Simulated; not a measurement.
**LaNi2As2: how the settings move a relaxation**

Aim: see which settings change the result for LaNi2As2, by how much, and at what cost.

Program: an electronic-structure code. Level of theory: reference: DFT PBE, scalar-relativistic, plane waves, PAW. These are calculated values, not measurements.

2 further runs of the same task are left out: 1 that didn't finish, 1 set aside as unsound or not needed. Runs told in other sessions of the task aren't counted.

### Step 1. The structure to begin with

It takes space group P4/nmm (No. 129, tetragonal). The conventional cell has a = 4.263 Å, b = 4.263 Å, c = 9.454 Å, α = 90.00°, β = 90.00°, γ = 90.00°. Around As (site symmetry 4mm) lie 5 Ni at 2.43 to 2.45 Å and 5 La at 3.22 to 3.55 Å. As (site symmetry -4m2) has 4 Ni at 2.39 Å and 4 La at 3.20 Å in its first shell of neighbours. La (site symmetry 4mm) has 9 Ni at 3.16 to 3.47 Å and 9 As at 3.20 to 3.55 Å in its first shell of neighbours. Around Ni (site symmetry 4mm) lie 5 As at 2.39 to 2.43 Å. Ni (site symmetry -4m2) is surrounded by 4 As at 2.45 Å.

As a file:

```xyz
10
Lattice="4.2626 0.0000 0.0000 0.0000 4.2626 0.0000 0.0000 0.0000 9.4538" Properties=species:S:1:pos:R:3 pbc="T T T"
As    2.1313    0.0000    5.9363
As    0.0000    2.1313    3.5175
As    0.0000    0.0000    0.0000
As    2.1313    2.1313    0.0000
La    0.0000    2.1313    7.0652
La    2.1313    0.0000    2.3886
Ni    2.1313    0.0000    8.3708
Ni    0.0000    2.1313    1.0830
Ni    0.0000    0.0000    4.7269
Ni    2.1313    2.1313    4.7269
```

### Step 2. Baseline

Contents of input.yaml:

```yaml
crystal:
  lattice:
    - [4.26264604, 0.0, 0.0]
    - [0.0, 4.26264604, 0.0]
    - [0.0, 0.0, 9.45377701]
  atoms:
    - { symbol: As, position: [0.5, 0.0, 0.62793158] }
    - { symbol: As, position: [0.0, 0.5, 0.37206842] }
    - { symbol: As, position: [0.0, 0.0, 0.0] }
    - { symbol: As, position: [0.5, 0.5, 0.0] }
    - { symbol: La, position: [0.0, 0.5, 0.74734212] }
    - { symbol: La, position: [0.5, 0.0, 0.25265788] }
    - { symbol: Ni, position: [0.5, 0.0, 0.88544158] }
    - { symbol: Ni, position: [0.0, 0.5, 0.11455842] }
    - { symbol: Ni, position: [0.0, 0.0, 0.5] }
    - { symbol: Ni, position: [0.5, 0.5, 0.5] }
basis:
  ecutwfc: 420
kpoints:
  mp_grid: { grid: [8, 8, 4] }
hamiltonian:
  xc: pbe
scf:
  occupations: { method: gaussian, width: 0.05 }
output:
  forces: true
  stress: true
  eigenvalues: true
relax:
  adjacent_minimum: "off"
  f_tol: 0.005
  max_steps: 80
  cell: { stress_tol: 0.05 }
```

On the command line:

```
dft run input.yaml --threads 8 --pin off --max-ram 14336MiB --backend cpu --events-out ev --progress --plain --runs-dir out
```

The main lines of its log:

```text
[...]
Basis set: ecut = 420 eV, 3351 PW (Γ), exchange–correlation on 60×60×128 points (8 copies of the dense FFT grid, shifted against one another)
[...]
k-points: 45 of 256
[...]
SCF iter   1: F=—  HF=-55292.318612 eV  |F-HF|=—  |Δ(HF+E_count)|=         —  Δρ=4.10e-3  dr2=5.09e-2  ethr=1.77e-3  ⟨swp⟩=5.9  Hψ=14308  notcnv=0  defer=23
preconditioner: auto → Kerker (q_TF=auto, 2.679 Å⁻¹)  [metal: Δε(μ)=0.008 eV  Ē_g=7.548 eV  σ=0.050 eV  W_gap=0.09  n_scr=56 (ndim 8)  ℏωp=25.0 eV  f_vac=0.000  D(μ)=3.05/eV (n_scr^D=16)]
SCF iter   2: F=—  HF=-55292.315685 eV  |F-HF|=—  |Δ(HF+E_count)|=   2.93e-3  Δρ=2.21e-3  dr2=2.43e-2  ethr=3.31e-5  ⟨swp⟩=2.5  Hψ=6339  notcnv=0  defer=100
[...]
relax step   1: F+E_penalty+E_count = -55292.31427012 eV  Δ(F+E_penalty+E_count) = +0.000e0 eV  max|allowed force component| = 1.719e-1 eV/Å  Δτ_max = 0.0000 Å  P = +0.978 GPa  Ω = 171.777 Å³  (8 SCF iters, dr2 threshold 1.00e-7 eV, accepted)
[...]
Basis set: ecut = 420 eV, 3367 PW (Γ), exchange–correlation on 60×60×128 points (8 copies of the dense FFT grid, shifted against one another)
[...]
relax step   2: F+E_penalty+E_count = -55292.32091618 eV  Δ(F+E_penalty+E_count) = -6.646e-3 eV  max|allowed force component| = 8.760e-2 eV/Å  Δτ_max = 0.0095 Å  P = +0.058 GPa  Ω = 173.031 Å³  energy of the carried Pulay correction = -2.281e-4 eV  (6 SCF iter
[...]
Basis set: ecut = 420 eV, 3391 PW (Γ), exchange–correlation on 60×60×128 points (8 copies of the dense FFT grid, shifted against one another)
[...]
relax step   3: F+E_penalty+E_count = -55292.32164826 eV  Δ(F+E_penalty+E_count) = -7.321e-4 eV  max|allowed force component| = 2.981e-2 eV/Å  Δτ_max = 0.0066 Å  P = -0.025 GPa  Ω = 173.105 Å³  energy of the carried Pulay correction = -2.413e-4 eV  (6 SCF iter
[...]
relax step   4: F+E_penalty+E_count = -55292.32178781 eV  Δ(F+E_penalty+E_count) = -1.395e-4 eV  max|allowed force component| = 4.661e-3 eV/Å  Δτ_max = 0.0032 Å  P = +0.025 GPa  Ω = 173.001 Å³  energy of the carried Pulay correction = -2.225e-4 eV  (7 SCF iter
[...]
SCF iter   5: F=—  HF=-55292.322009 eV  |F-HF|=—  |Δ(HF+E_count)|=  3.64e-11  Δρ=4.53e-7  dr2=3.15e-10  ethr=1.00e-12  ⟨swp⟩=2.6  Hψ=7506  notcnv=0
SCF iter   6: F=-55292.322009 eV  HF=-55292.322009 eV  |F-HF|=4.37e-11  |Δ(HF+E_count)|=  4.07e-10  Δρ=1.15e-7  dr2=4.50e-11  ethr=1.00e-12  ⟨swp⟩=3.8  Hψ=15714  notcnv=0
[...]
relax step   5: F+E_penalty+E_count = -55292.32200942 eV  Δ(F+E_penalty+E_count) = -2.216e-4 eV  max|allowed force component| = 4.638e-3 eV/Å  Δτ_max = 0.0000 Å  P = +0.024 GPa  Ω = 173.001 Å³  stress off target by 3.93e-2 GPa  SCF on the basis re-selected at 
[...]
SCF converged after 6 iterations
Free energy (F): -55292.322009 eV
[...]
E sigma→0 (E₀):  -55292.320012 eV
[...]
Fermi energy:    15.011442 eV
[...]
  P = ⅓ Tr σ = 0.0244 GPa (0.244 kbar)
[...]
--- Relaxed structure (4 steps of the walk, 4 accepted, 1 SCFs on fresh bases) ---
[...]
```

It took 35 s on 8 threads of Arm Neoverse V2, shared host; peak memory 1.3 GiB.

### Step 3. Variant: ecutwfc 450 eV, mp_grid.shift [0.5, 0.5, 0.5], lower_state_search off

input.yaml, as its differences from that of step 2:

```diff
@@ -17,5 +17,5 @@
 basis:
-  ecutwfc: 420
+  ecutwfc: "450 eV"
 kpoints:
-  mp_grid: { grid: [8, 8, 4] }
+  mp_grid: { grid: [8, 8, 4], shift: [0.5, 0.5, 0.5] }
 hamiltonian:
@@ -24,6 +24,7 @@
   occupations: { method: gaussian, width: 0.05 }
+  lower_state_search: "off"
 output:
   forces: true
+  eigenvalues: true
   stress: true
-  eigenvalues: true
 relax:
```

On the command line:

```
dft run input.yaml --threads 8 --pin off --max-ram 14336MiB --backend cpu --events-out ev --progress --plain --runs-dir out
```

What it wrote:

```text
Warning: RAYON_NUM_THREADS=8 ignored (pool sized by the plan → 8); use --threads N
Engine: dft, aarch64-unknown-linux-gnu
Pseudopotentials: kind: paw
Pseudopotential: As, paw, valence charge 15, recommended cutoff 420 eV (normal), As.paw
Pseudopotential: La, paw, valence charge 11, recommended cutoff 420 eV (normal), La.paw
Pseudopotential: Ni, paw, valence charge 18, recommended cutoff 420 eV (normal), Ni.paw
Functional definition: PBE
  parameter kappa = 0.804
  parameter beta = 0.06672455060314922
  exchange = pbe_x(kappa = kappa, mu = beta*pi^2/3)
  correlation = pbe_c(beta = beta)
Crystal: 10 atoms, lattice volume = 171.777 Å³
Basis set: ecut = 450 eV, 3793 PW (Γ), exchange–correlation on 60×60×144 points (8 copies of the dense FFT grid, shifted against one another)
Bands: 93, of which v1, the nominal top of the filled ones, is band 77 counted from 1 (76 counted from 0)
Symmetry: 16 space group operations
Space group: P4/nmm (ITA 129), of the structure as read, at distance tolerance 5.6e-5 Å
k-points: 20 of 256
Non-local potential: As, projectors of the file, l = 0: 2, l = 1: 2, l = 2: 3, l = 3: 1
Non-local potential: La, projectors of the file, l = 0: 3, l = 1: 2, l = 2: 2, l = 3: 3
Non-local potential: Ni, projectors of the file, l = 0: 3, l = 1: 2, l = 2: 3, l = 3: 1
PAW form: soft (Blöchl's): semilocal exchange-correlation on the pseudo side does not see the compensation charge
PAW one-centre angular grid: As, 590 points (default); XC on 64 Gauss nodes
PAW one-centre angular grid: La, 590 points (default); XC on 64 Gauss nodes
PAW one-centre angular grid: Ni, 590 points (default); XC on 64 Gauss nodes
Initial density: superposition of atomic densities (neutral atoms: chi_scale 0, normalization atom), corrected by the library's trained network
Initial wavefunctions: pseudopotential atomic-orbital guess
Functional: x = pbe(κ = 0.804, μ = 0.2195149727645171), c = pbe(β = 0.06672455060314922)
SCF iter   1: F=—  HF=-55292.310087 eV  |F-HF|=—  |Δ(HF+E_count)|=         —  Δρ=3.62e-3  dr2=2.80e-2  ethr=1.77e-3  ⟨swp⟩=5.8  Hψ=6501  notcnv=0  defer=11
preconditioner: auto → Resta (q_TF=auto, 2.679 Å⁻¹)  ε∞=12.0  [insulator: Δε(μ)=0.080 eV  Ē_g=7.546 eV  σ=0.050 eV  W_gap=0.61  n_scr=56 (ndim 8)  ℏωp=25.0 eV  f_vac=0.000  D(μ)=2.64/eV (n_scr^D=16)  ε∞_Penn≈12.0]
SCF iter   2: F=—  HF=-55292.307135 eV  |F-HF|=—  |Δ(HF+E_count)|=   2.95e-3  Δρ=1.97e-3  dr2=1.03e-2  ethr=1.82e-5  ⟨swp⟩=3.0  Hψ=3228  notcnv=0  defer=37
SCF iter   3: F=—  HF=-55292.306946 eV  |F-HF|=—  |Δ(HF+E_count)|=   1.89e-4  Δρ=1.12e-3  dr2=1.44e-3  ethr=6.69e-6  ⟨swp⟩=2.0  Hψ=2232  notcnv=0  defer=37
SCF iter   4: F=—  HF=-55292.306806 eV  |F-HF|=—  |Δ(HF+E_count)|=   1.40e-4  Δρ=1.94e-4  dr2=4.97e-5  ethr=9.37e-7  ⟨swp⟩=2.0  Hψ=2767  notcnv=0  defer=37
SCF iter   5: F=—  HF=-55292.306831 eV  |F-HF|=—  |Δ(HF+E_count)|=   2.45e-5  Δρ=6.54e-5  dr2=7.12e-6  ethr=3.23e-8  ⟨swp⟩=2.4  Hψ=2877  notcnv=0  defer=37
SCF iter   6: F=—  HF=-55292.306833 eV  |F-HF|=—  |Δ(HF+E_count)|=   2.82e-6  Δρ=2.40e-5  dr2=1.02e-6  ethr=4.62e-9  ⟨swp⟩=2.0  Hψ=2833  notcnv=0  defer=37
SCF iter   7: F=—  HF=-55292.306833 eV  |F-HF|=—  |Δ(HF+E_count)|=   1.65e-7  Δρ=8.81e-6  dr2=1.68e-7  ethr=6.65e-10  ⟨swp⟩=2.0  Hψ=3167  notcnv=0  defer=37
SCF iter   8: F=-55292.306833 eV  HF=-55292.306833 eV  |F-HF|=1.82e-9  |Δ(HF+E_count)|=   3.04e-8  Δρ=2.20e-6  dr2=9.10e-9  ethr=6.49e-11  ⟨swp⟩=9.6  Hψ=7948  notcnv=0
SCF 1 converged in 8 iterations: F = -55292.306833 eV  dr2 = 9.10e-9
relax step   1: F+E_penalty+E_count = -55292.30683328 eV  Δ(F+E_penalty+E_count) = +0.000e0 eV  max|allowed force component| = 1.842e-1 eV/Å  Δτ_max = 0.0000 Å  P = +0.956 GPa  Ω = 171.777 Å³  (8 SCF iters, dr2 threshold 1.00e-7 eV, accepted)
[... 14 lines left out ...]
relax step   2: F+E_penalty+E_count = -55292.31274867 eV  Δ(F+E_penalty+E_count) = -5.915e-3 eV  max|allowed force component| = 9.918e-2 eV/Å  Δτ_max = 0.0092 Å  P = +0.053 GPa  Ω = 173.025 Å³  energy of the carried Pulay correction = -3.057e-4 eV  (7 SCF iters, dr2 threshold 1.00e-6 eV, accepted)
[... 11 lines left out ...]
relax step   3: F+E_penalty+E_count = -55292.31371608 eV  Δ(F+E_penalty+E_count) = -9.674e-4 eV  max|allowed force component| = 2.595e-2 eV/Å  Δτ_max = 0.0078 Å  P = -0.050 GPa  Ω = 173.113 Å³  energy of the carried Pulay correction = -3.272e-4 eV  (6 SCF iters, dr2 threshold 6.15e-7 eV, accepted)
[... 10 lines left out ...]
relax step   4: F+E_penalty+E_count = -55292.31387631 eV  Δ(F+E_penalty+E_count) = -1.602e-4 eV  max|allowed force component| = 2.826e-3 eV/Å  Δτ_max = 0.0028 Å  P = -0.006 GPa  Ω = 173.025 Å³  energy of the carried Pulay correction = -3.058e-4 eV  (7 SCF iters, dr2 threshold 4.21e-8 eV, accepted)
[... 11 lines left out ...]
relax step   5: F+E_penalty+E_count = -55292.31418472 eV  Δ(F+E_penalty+E_count) = -3.084e-4 eV  max|allowed force component| = 2.847e-3 eV/Å  Δτ_max = 0.0000 Å  P = -0.006 GPa  Ω = 173.025 Å³  stress off target by 2.39e-2 GPa  SCF on the basis re-selected at this cell (its energy is not comparable with the rows above)  (6 SCF iters)
basis re-selected at this cell: Δ(F+E_penalty+E_count) = -3.084e-4 eV, ΔP = -0.000 GPa vs the last step (what re-selecting the basis moved, of the pressure what is left beyond the Pulay correction that the steps carried, after the strain that the cell walked since its last selection, with what the two solves' SCF thresholds leave and, on support functions, any second-order correction that the steps lacked; it is no measure of the basis error at this ecutwfc). This SCF's stress stands 2.39e-2 GPa from its target on what of the cell is left free (relax.cell.stress_tol is 5.00e-2 GPa) and its largest allowed force component is 2.85e-3 eV/Å (relax.f_tol is 5.00e-3 eV/Å): within both
SCF converged after 6 iterations
Free energy (F): -55292.314185 eV
Harris-Foulkes:  -55292.314185 eV  (|F-HF|=0.00e0)
Internal energy: -55292.311187 eV  (E = F + TS)
E sigma→0 (E₀):  -55292.312686 eV
Entropy (-TS):   -0.002998 eV (-0.300 meV/atom)
Fermi energy:    15.011009 eV
--- Per-component energies (eV) ---
  E_band       = -2030.831545
  E_kinetic    = 1941.170861
  E_local      = -24920.024130  (includes V_loc(G=0)·N_el)
  E_nonlocal   = 72.425482
  E_hartree    = 11635.897652
  E_xc         = -939.021833
  E_vxc        = -1055.874696  (∫ρ·V_xc dr)
  E_paw        = -24714.979288  (= ΣΔE_a)
  E_vpaw       = -1340.325232  (= ΣTr[D̂ρ^β])
  E_aug_tail   = 0.000899  (compensation charges beyond the density's cutoff)
  E_ewald      = -18367.780829
  E_smearing   = -0.002998  (= −TS)
  E_closure    = -0.000000  (closes the sum)
  Σ components = -55292.314185   (vs F -55292.314185, Δ=0.00e0)
--- Forces (eV/Å), atoms counted from 1 ---
  atom   1  As     0.00000000     0.00000000     0.00284704
  atom   2  As    -0.00000000    -0.00000000    -0.00284704
  atom   3  As     0.00000000    -0.00000000     0.00000000
  atom   4  As    -0.00000000     0.00000000    -0.00000000
  atom   5  La     0.00000000     0.00000000     0.00071880
  atom   6  La    -0.00000000    -0.00000000    -0.00071880
  atom   7  Ni     0.00000000     0.00000000     0.00010953
  atom   8  Ni     0.00000000    -0.00000000    -0.00010953
  atom   9  Ni    -0.00000000     0.00000000    -0.00000000
  atom  10  Ni     0.00000000    -0.00000000     0.00000000
  max |Σ_I F_I| component: 2.73e-17 eV/Å
--- Stress (GPa, compression-positive) ---
        0.002881      -0.000000       0.000000
       -0.000000       0.002881       0.000000
        0.000000       0.000000      -0.023883
  P = ⅓ Tr σ = -0.0060 GPa (-0.060 kbar)
--- Band table (eV; the first three rows and the last of 20) ---
  k-point 0: bands = ["-88.3363", "-88.3362", "-87.8872", "-87.8859", "-48.7643", "-48.7638", "-48.7415", "-48.7414", "-48.7411", "-48.7410", "-48.3530", "-48.3509", "-48.2872", "-48.2867", "-48.2762", "-48.2756", "-20.9324", "-20.9283", "-20.9087", "-20.8831", "-20.8589", "-20.8584", "-20.8499", "-20.8495", "-20.8352", "-20.8170", "-20.6318", "-20.6312", "-20.6289", "-20.6288", "-20.6278", "-20.6277", "-20.6202", "-20.6194", "-20.6174", "-20.6163", "-17.3957", "-17.3923", "-1.6333", "-1.3264", "-1.1239", "-1.1187", "-1.1174", "-1.1031", "1.8260", "3.2944", "3.9684", "5.3576", "9.3265", "9.7190", "9.8431", "9.9052", "11.1309", "11.2782", "11.5427", "11.6123", "11.6626", "11.7475", "12.4375", "12.6110", "12.6710", "12.7737", "12.8811", "12.9818", "13.0129", "13.2312", "13.6099", "13.6916", "13.7484", "13.7815", "13.8069", "13.8852", "14.1643", "14.3377", "14.6616", "15.2810", "15.4870", "15.7874", "15.9406", "16.1363", "16.3295", "16.6309", "16.8552", "16.9151", "17.1193", "17.1539", "17.2699", "17.2861", "17.3372", "17.4636", "17.5019", "17.5399", "17.5520"]
[... 3 lines left out ...]
--- Relaxed structure (4 steps of the walk, 4 accepted, 1 SCFs on fresh bases) ---
  F+E_penalty+E_count = -55292.31418472 eV   max|allowed force component| = 2.847e-3 eV/Å   (the final SCF, on the basis selected at the relaxed cell)
  cell:  # Å, volume = 173.0252 Å³
    - [4.269315863664233, -4.799711706081054e-34, -4.430503113305588e-34]
    - [-4.799711706081054e-34, 4.269315863664233, -3.692085927754657e-35]
    - [-9.007215801813713e-34, -8.18837800164883e-35, 9.492765703380654]
  atoms:
    - { symbol: As, position: [0.5, 6.0006758323036945e-37, 0.6279055949079141] }
    - { symbol: As, position: [-4.30672034293748e-34, 0.5, 0.37209440509208574] }
    - { symbol: As, position: [3.338846629280029e-34, -4.588752107055754e-37, 4.587382043552048e-21] }
    - { symbol: As, position: [0.5, 0.5, 4.58738204355221e-21] }
    - { symbol: La, position: [-3.981977886130458e-34, 0.5, 0.7466976754528603] }
    - { symbol: La, position: [0.5, -1.0589427939360078e-37, 0.2533023245471393] }
    - { symbol: Ni, position: [0.5, -1.0589427939359744e-37, 0.8833392159275206] }
    - { symbol: Ni, position: [1.2608125885532648e-33, 0.5, 0.116660784072479] }
    - { symbol: Ni, position: [-7.695337283532498e-34, -1.0589427939359477e-37, 0.4999999999999999] }
    - { symbol: Ni, position: [0.5, 0.5, 0.4999999999999999] }
```

Wall time 18 s (8 threads of Arm Neoverse V2, shared host); peak memory 1.2 GiB.

Changing the cutoff, k-point mesh and search for lower states moves the energy by +0.8 meV/atom. Cost: 18 s against 35 s.

### Step 4. Side by side

| run | ending | energy change | pressure (GPa) | gap (eV) | force (eV/Å) | cycles | time |
| --- | --- | --- | --- | --- | --- | --- | --- |
| reference | converged | 0 | 0.0 | 0.00 | 0.00 | - | 35 s |
| 1: ecutwfc 450 eV, mp_grid.shift [0.5, 0.5, 0.5], lower_state_search off | converged | +0.8 meV/atom | 0.0 | 0.00 | 0.00 | - | 18 s |

**Reading.** Changing the cutoff, k-point mesh and search for lower states moves the energy by +0.8 meV/atom. Cost: 18 s against 35 s. The reference has no spin polarisation; with Ni present, a magnetic state may lie lower.
